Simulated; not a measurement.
Charge transition levels of the Zn on the Sn site in SnS2, term by term

Level of theory: DFT PBE, scalar-relativistic, plane waves, PAW. Settings: 420 eV cutoff, 2×2×2 k-mesh, shifted by half a step, Gaussian smearing of 0.01 eV, collinear spin in charge -1 alone.

Host crystal, relaxed:

```
CELL_PARAMETERS angstrom
3.70312 0.00000 0.00000
-1.85156 3.20700 0.00000
0.00000 0.00000 6.82768
ATOMIC_POSITIONS crystal
Sn 0.00000 0.00000 0.00000
S 0.33333 0.66667 0.21645
S 0.66667 0.33333 0.78355
```

The Zn on the Sn site was set at (0.000, 0.000, 0.000) of the host cell, in a supercell of 48 sites (1297 Å³), relaxed at fixed cell in each charge q. The host's Kohn–Sham gap is 1.53 eV and its static dielectric constant 12.3 (mean). For each charge: the supercell's free energy over the neutral one with q electrons exchanged at the valence band top, F(q) − F(0) + qE_v; the image-charge term; and the term that aligns the potential far from the defect with the host's.

| q | F(q) − F(0) + qE_v (eV) | image charge (eV) | alignment (eV) |
| --- | --- | --- | --- |
| 0 | 0.000 | 0.000 | 0.000 |
| -1 | 0.044 | 0.187 | 0.159 |
| -2 | 0.357 | 0.746 | 0.318 |

Q: Add the terms and find the levels between neighbouring charges, ε(q/q′) = [A(q′) − A(q)]/(q − q′), with and without the two corrections.

A: A(q): 0.000 eV for 0, 0.390 eV for -1, 1.422 eV for -2.
| level | corrected (eV over E_v) | uncorrected (eV) |
| --- | --- | --- |
| (0/-1) | 0.39 | 0.04 |
| (-1/-2) | 1.03 | 0.31 |

As a check, a point charge in a simple cubic cell of this volume has q²αe²/(2εL) = 0.152 q² eV (e² = 14.40 eV Å, α = 2.837, L = 10.91 Å); the shape of the real cell and the anisotropy of ε can change it somewhat. The term grows as q², so it pushes donor levels down and acceptor levels up.

Q: Which of these charges is lowest with the Fermi level at the valence band top, at mid-gap and at the conduction band bottom?

A: The line A(q) + qE_F that lies lowest gives the charge: 0 at E_F = 0.00 eV, -1 at E_F = 0.77 eV, -2 at E_F = 1.53 eV. In charge 0, -1 the cell has partly filled levels, from a carrier spread over the host's bands, a defect level that the small cell broadens into a band, or a degenerate defect level that the symmetric start can't split, so the levels beside it are doubtful. Charges beyond those computed could lie lower near the band edges.

Q: The neutral defect forms at 2.27 eV with atoms taken from and returned to the elements. What are the formation energies at those three Fermi levels, and what share of sites would hold the defect at 1200 K with E_F at mid-gap, if the host still stood at that temperature?

A: E_f = E_f(0) + A(q) + qE_F = 2.27, 1.89, 0.63 eV. In the dilute limit the share is exp(−E_f/k_BT) = exp(−1.891/0.1034) = 1.1×10⁻⁸, leaving out degeneracy and vibrational entropy. Both elements stand at their elemental potentials, a limit that the host or competing compounds often put out of reach. The small cell and the narrow Kohn–Sham gap leave errors of tenths of an eV or more, which change the share by orders of magnitude.

Cost: 7 of the runs behind this (inputs of 2 to 48 atoms) took 6.6 s to 9.2 min of wall time each (median 53 s), on 1 to 10 threads of Arm Neoverse V1 or Intel Xeon Platinum 8259CL (Skylake/Cascade Lake), where recorded. Of these: PBE single point, 53 s on 4 threads; PBE relaxation (3 runs), 3.1 to 9.2 min each on 4 threads. Launch command of the longest: `dft run input.yaml --threads 4 --pin off --max-ram 6144MiB --backend cpu --events-out ev --progress --plain --runs-dir out`. Each time covers all that its run computed. Some machines were shared with other jobs. The program was a development build.
